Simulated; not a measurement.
Input of a run:

Contents of input.yaml:

```yaml
crystal:
  lattice:
    - [5.26, 0.0, 0.0]
    - [0.0, 5.068, 0.0]
    - [0.0, 0.0, 5.077]
  atoms:
    - { symbol: Zr, position: [0.53, 0.733, 0.25] }
    - { symbol: Zr, position: [0.47, 0.267, 0.75] }
    - { symbol: Zr, position: [0.03, 0.267, 0.25] }
    - { symbol: Zr, position: [0.97, 0.733, 0.75] }
    - { symbol: O, position: [0.729, 0.463, 0.5] }
    - { symbol: O, position: [0.271, 0.537, 0.0] }
    - { symbol: O, position: [0.229, 0.537, 0.5] }
    - { symbol: O, position: [0.771, 0.463, 0.0] }
    - { symbol: O, position: [0.861, 0.932, 0.394] }
    - { symbol: O, position: [0.139, 0.068, 0.894] }
    - { symbol: O, position: [0.361, 0.068, 0.394] }
    - { symbol: O, position: [0.639, 0.932, 0.894] }
hamiltonian:
  xc: pbe
  pseudopotentials: { kind: paw }
  hubbard: { sites: [{ species: Zr, l: d, u_eff: 2.0 }] }
kpoints:
  mp_grid: { grid: [4, 4, 4] }
scf:
  occupations: { method: fermi_dirac, width: 0.05 }
output:
  forces: true
  stress: true
  eigenvalues: true
```

Potentials or basis: built-in PAW.

The run is started by

```console
$ dft run input.yaml --threads 4 --pin off --max-ram 11264MiB --backend cpu --events-out ev --progress --plain --runs-dir out
```

(1) Estimate the pressure.

(2) What does it give for the band gap on the k mesh?

Results:

(1) 8.6 GPa.

(2) 4.24 eV, indirect (least direct gap 4.36 eV).

Caveat: the pressure holds a Pulay correction of +0.7 GPa for the finite cutoff.

A run of the PBE+U single point behind this (12 atoms in its input) took 7.4 s of wall time on 4 threads of Arm Neoverse V1, with a peak memory of 0.62 GiB. The host was shared with other jobs. The program was a development build.
